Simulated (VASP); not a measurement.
## BaAs2Pd2 under changes of volume

One of the cells (22.399 Å³/atom); the others are scaled copies at fixed shape and fractional positions:

```
Ba Pd As
1.0
    -2.28052    2.28052    5.38348
     2.28052   -2.28052    5.38348
     2.28052    2.28052   -5.38348
Ba Pd As
1 2 2
Cartesian
  0.0000 0.0000 0.0000
  0.0000 2.2805 2.6917
  2.2805 0.0000 2.6917
  0.0000 0.0000 3.9630
  0.0000 0.0000 6.8040
```

The cell is a database's computed one.

| Quantity | Value |
| --- | --- |
| Program | VASP 6.6.1 |
| Functional | PBE |
| Potentials or basis | VASP PAW PBE potentials, release 64 (Ba_sv, Pd, As) |
| Cutoff | 520 eV |
| k mesh | 8 × 8 × 8 |
| Occupations | fermi-dirac, width 0.05 eV |
| Spin | no spin polarisation |

```csv
volume (Å³/atom),energy over the lowest point (meV/atom),pressure (GPa),largest force (eV/Å)
20.642,18.55,5.5,0.344
21.081,6.47,3.3,0.204
21.520,0.00,1.4,0.078
22.399,1.32,-1.8,0.142
22.838,?,?,?
23.277,18.32,-4.3,0.315
```

**Question.** What does the run at 22.838 Å³/atom give?

**Answer.** Energy over the lowest point 8.07 meV/atom; pressure -3.1 GPa; largest force 0.234 eV/Å.

Worked out: A Birch-Murnaghan fit of order 3 (a polynomial in V^(-2/3)) to the other rows has its minimum at 21.89 Å³/atom with B0 = V·E''(V) = 81 GPa and B' = 4.9 at fixed shape and positions, which overstates the stiffness. It gives 8.09 meV/atom at 22.838 Å³/atom, against the run's 8.07, and -dE/dV = -3.1 GPa, against -3.1.

Energies are extrapolated to zero smearing.

Run times: 6 timed runs behind this (PBE equation of state; inputs of 5 atoms) took 5.2 to 9.8 min of wall time each (median 6.9 min), on one MPI rank of AMD EPYC 7R43 (Zen 3). Launch command: `mpirun -np 1 vasp_std > vasp.out`. The hosts were shared with other jobs, which can slow a run.
